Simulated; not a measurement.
## BaCu13: a fit and a missing row

BaCu13, Fm-3c, a = 11.758 Å. The structure is a Materials Project entry; whether it is the stable form wasn't checked. The program: PBE, PAW, 420 eV, Γ-centred 6×6×6 mesh on 28 atoms, Gaussian smearing 0.10 eV; no spin polarisation. Shape and atoms are relaxed at each volume; pressure is positive in compression.

| V (Å³/atom) | P (GPa) |
| --- | --- |
| 12.773 | 17.35 |
| 13.209 | 11.75 |
| 13.644 | 7.08 |
| 14.080 | 3.20 |
| 14.515 | -0.03 |
| 14.950 | -2.69 |
| 15.386 | ? |
| 15.967 | -7.15 |

Task: Take V0 = 14.515 Å³/atom, count pressures from its P0 = -0.03 GPa, fit the third-order Birch–Murnaghan form to the other rows, and predict the missing pressure.

Result: With the Eulerian strain f = ½[(V0/V)^(2/3) − 1] and y = (P − P0)/[3f(1 + 2f)^(5/2)], the form is the line y = B0 + 1.5 B0 (B0′ − 4) f. Rows (f, y): 0.04449, 105.2; 0.03244, 103.4; 0.02106, 101.5; 0.01025, 99.8; -0.00975, 95.5; -0.03079, 90.4. Means f = 0.01128, y = 99.300; Σ(Δf)² = 0.003860, ΣΔfΔy = 0.7580; the slope is their ratio. y = 97.08 + 196.4 f GPa, so B0 = 97.1 GPa and B0′ = 4 + 2 × (196.4)/(3 × 97.08) = 5.35. At V = 15.386, f = -0.01905, y = 93.34 and P = -4.87 GPa. The run gave -4.88 GPa, so the fit is 0.01 GPa too high, within the rms miss on the fitted rows (0.05 GPa).

Cost: 8 runs of about 2 core-hours in all, on Arm Neoverse V1 (shared hosts).